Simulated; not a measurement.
A run of the program is set up as follows.

File input.yaml:

```yaml
crystal:
  lattice:
    - [4.9165578074, 0.0, 0.0]
    - [-2.4582789037, 4.2578639604, 0.0]
    - [0.0, 0.0, 5.4316252501]
  atoms:
    - { symbol: Si, position: [0.46879823, 0.0, 0.6666666667] }
    - { symbol: Si, position: [0.53120177, 0.53120177, 0.0] }
    - { symbol: Si, position: [0.0, 0.46879823, 0.3333333333] }
    - { symbol: O, position: [0.73143979, 0.14453836, 0.4521804] }
    - { symbol: O, position: [0.85546164, 0.58690143, 0.1188470667] }
    - { symbol: O, position: [0.41309857, 0.26856021, 0.7855137333] }
    - { symbol: O, position: [0.26856021, 0.41309857, 0.2144862667] }
    - { symbol: O, position: [0.58690143, 0.85546164, 0.8811529333] }
    - { symbol: O, position: [0.14453836, 0.73143979, 0.5478196] }
hamiltonian:
  xc: lda
  pseudopotentials: { kind: paw }
kpoints:
  mp_grid: { grid: [6, 6, 5] }
  band_path:
    path:
      - [[0.0, 0.0, 0.0], [0.5, 0.0, 0.0], [0.3333333333, 0.3333333333, 0.0], [0.0, 0.0, 0.0], [0.0, 0.0, 0.5], [0.5, 0.0, 0.5], [0.3333333333, 0.3333333333, 0.5], [0.0, 0.0, 0.5]]
      - [[0.5, 0.0, 0.5], [0.5, 0.0, 0.0]]
      - [[0.3333333333, 0.3333333333, 0.0], [0.3333333333, 0.3333333333, 0.5]]
    npoints: 10
scf:
  occupations: { method: fermi_dirac, width: 0.05 }
  n_extra_bands: 22
output:
  forces: true
  stress: true
  eigenvalues: true
  fatbands: true
```

Potentials or basis: built-in PAW.

Launch:

```sh
$ dft run input.yaml --threads 4 --pin off --max-ram 11264MiB --backend cpu --events-out ev --progress --plain --runs-dir out
```

Task: Estimate the band gap along the path.

Result: 5.71 eV, indirect (least direct gap 6.00 eV).

Task: Estimate the pressure.

Result: -1.9 GPa.

Levels at the corners of the path, in eV from the valence-band top:
```tsv
point	band 20	band 21	band 22	band 23	band 24	band 25	band 26	band 27	band 28	band 29
Γ	-1.02	-1.02	-0.68	-0.31	-0.31	5.71	9.00	9.00	9.45	9.45
M	-1.11	-1.04	-0.77	-0.27	-0.03	7.97	8.69	9.40	9.40	10.20
K	-1.22	-1.22	-0.43	-0.43	0.00	8.62	8.62	9.11	10.11	10.21
Γ	-1.02	-1.02	-0.68	-0.31	-0.31	5.71	9.00	9.00	9.45	9.45
A	-1.54	-1.22	-0.21	-0.21	-0.09	7.64	7.64	8.69	9.43	9.43
L	-1.16	-0.89	-0.85	-0.60	-0.18	8.66	9.11	9.32	9.47	9.87
H	-0.94	-0.94	-0.77	-0.58	-0.58	8.77	9.45	9.45	9.78	9.78
A	-1.54	-1.22	-0.21	-0.21	-0.09	7.64	7.64	8.69	9.43	9.43
L	-1.16	-0.89	-0.85	-0.60	-0.18	8.66	9.11	9.32	9.47	9.87
M	-1.11	-1.04	-0.77	-0.27	-0.03	7.97	8.69	9.40	9.40	10.20
K	-1.22	-1.22	-0.43	-0.43	0.00	8.62	8.62	9.11	10.11	10.21
H	-0.94	-0.94	-0.77	-0.58	-0.58	8.77	9.45	9.45	9.78	9.78
```

Caveat: the pressure holds a Pulay correction of +0.8 GPa for the finite cutoff; the PAW data sets come from PBE, with cores solved anew for the run's functional, which leaves a small shift of forces and pressure. LDA gaps usually lie below the measured ones, often by a third to a half.

A run of the LDA band structure behind this (9 atoms in its input) took 16 s (wall time) on 4 threads of Arm Neoverse V2, with a peak memory of 0.53 GiB. The host was shared, and the program was a development build.
